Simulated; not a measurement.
SrBiBrO₂, settings compared

The command:

```bash
dft run input.yaml --threads 1 --pin off --max-ram 2560MiB --backend cpu --events-out ev --progress --plain --runs-dir out
```

input.yaml:

```yaml
crystal:
  lattice:
    - [5.77987, 0.0, 0.0]
    - [2.889935, -6.425941, 0.0]
    - [0.0, 0.0, -5.658011]
  atoms:
    - { symbol: Bi, position: [0.0796, 0.8408, 0.75] }
    - { symbol: Bi, position: [0.9204, 0.1592, 0.25] }
    - { symbol: O, position: [0.247, 0.0, 0.0] }
    - { symbol: O, position: [0.753, 0.0, 0.5] }
    - { symbol: O, position: [0.753, 0.0, 0.0] }
    - { symbol: O, position: [0.247, 0.0, 0.5] }
    - { symbol: Br, position: [0.7456, 0.5088, 0.75] }
    - { symbol: Br, position: [0.2544, 0.4912, 0.25] }
    - { symbol: Sr, position: [0.3943, 0.2114, 0.75] }
    - { symbol: Sr, position: [0.6057, 0.7886, 0.25] }
  symmetry: { tolerance: 0.0003 }
kpoints:
  mp_grid: { grid: [4, 4, 3], shift: [0, 0, 0] }
magnetization:
  spin_polarized: false
scf:
  occupations: { method: fermi_dirac, width: 0.0271 }
hamiltonian:
  pseudopotentials: { kind: paw }
  xc: pbesol
basis:
  ecutwfc: 420
output:
  forces: true
  stress: true
  eigenvalues: true
  write_density: true
  write_potential: true
  elf: true
  volumetric_format: npy
```

Origin of the cell: a database entry, scaled a little.

Output of this run (shortened):

```
SCF iter   1: F=—  HF=-39194.311406 eV  Δρ=1.09e-2  dr2=2.39e-1  defer=2
SCF iter   2: F=—  HF=-39194.265175 eV  Δρ=2.75e-3  dr2=1.97e-2  defer=62
SCF iter   3: F=—  HF=-39194.261977 eV  Δρ=6.98e-4  dr2=8.47e-4  defer=64
SCF iter   4: F=—  HF=-39194.262050 eV  Δρ=9.09e-5  dr2=2.86e-5  defer=64
SCF iter   5: F=—  HF=-39194.261965 eV  Δρ=3.33e-5  dr2=3.23e-6  defer=64
SCF iter   6: F=-39194.261967 eV  HF=-39194.261967 eV  Δρ=7.63e-6  dr2=9.45e-8
SCF 1 converged in 6 iterations: F = -39194.261967 eV  dr2 = 9.45e-8
SCF converged after 6 iterations
Free energy (F): -39194.261967 eV
Harris-Foulkes:  -39194.261967 eV  (|F-HF|=6.02e-8)
Internal energy: -39194.261967 eV  (E = F + TS)
E sigma→0 (E₀):  -39194.261967 eV
Fermi energy:    8.128409 eV
--- Per-component energies (eV) ---
  E_band       = -434.684297
  E_kinetic    = 2058.789606
  E_local      = -7253.100527  (includes V_loc(G=0)·N_el)
  E_nonlocal   = 1873.387365
  E_hartree    = 2454.290595
  E_xc         = -1460.461697
  E_vxc        = -1195.673038  (∫ρ·V_xc dr)
  E_paw        = -31324.349745  (= ΣΔE_a)
  E_vpaw       = -826.687306  (= ΣTr[D̂ρ^β])
  E_aug_tail   = 0.008822  (compensation charges beyond the density's cutoff)
  E_ewald      = -5543.600278
  E_core_change = 0.773892  (= ΣΔE_core)
  E_smearing   = -0.000000  (= −TS)
  Σ components = -39194.261967   (vs F -39194.261967, Δ=0.00e0)
--- Forces (eV/Å), atoms counted from 1 ---
  atom   1  Bi     0.000000    -0.726417     0.000000
  atom   2  Bi     0.000000     0.726417     0.000000
  atom   3  O     -1.054242     0.000000    -0.000000
[… 2 lines left out …]
  atom   6  O     -1.054242    -0.000000     0.000000
  atom   7  Br     0.000000     0.049339     0.000000
  atom   8  Br     0.000000    -0.049339     0.000000
  atom   9  Sr     0.000000     0.165094     0.000000
  atom  10  Sr     0.000000    -0.165094     0.000000
  max |Σ_I F_I| component: 2.22e-16 eV/Å
--- Stress (GPa, compression-positive) ---
       -3.568692       0.000000       0.000000
        0.000000      -1.627517       0.000000
        0.000000       0.000000      -1.516906
  P = ⅓ Tr σ = -2.2377 GPa (-22.377 kbar)
```

The same input was run again with these changes:

1. `scf.occupations.method` fermi_dirac → cold; `scf.occupations.width` 0.0271 → 0.2
2. `scf.initial_density.chi_scale` default → 0.1; `scf.convergence.dr2_threshold` default → 1.0e-05
3. `scf.mixing.preconditioner` default → none; `scf.lower_state_search` default → standard; `scf.occupations.width` 0.0271 → default; `scf.occupations.method` fermi_dirac → tetrahedron_uncorrected
4. `crystal.lattice` scaled; `scf.max_iter` default → 60

```csv
run,end,SCF iterations,P (GPa),max force component (eV/Å),moment (μB),ΔE(σ→0) (meV/atom)
base,converged,6,-2.24,1.054,–,0
1,converged,7,-2.24,1.054,–,0.00
2,converged,7,-2.24,1.054,–,0.00
3,converged,7,-2.24,1.054,–,0.00
4,converged,40,-1.49,0.976,–,–
```

Energies are compared only where functional, datasets, charge and starting cell are the same.

Not properties of the system: run 4 (a lattice typed in bohr).

Caveats of the base run: no spin-orbit coupling, though heavy elements are present.

Run 1: wide smearing.
Run 2: the SCF threshold is loose for forces.
Run 4: no spin, though holes on the anions or broken bonds may carry moments.

The base run took 31 s of wall time on 1 CPU thread(s) of a shared host, from the program's own first density.
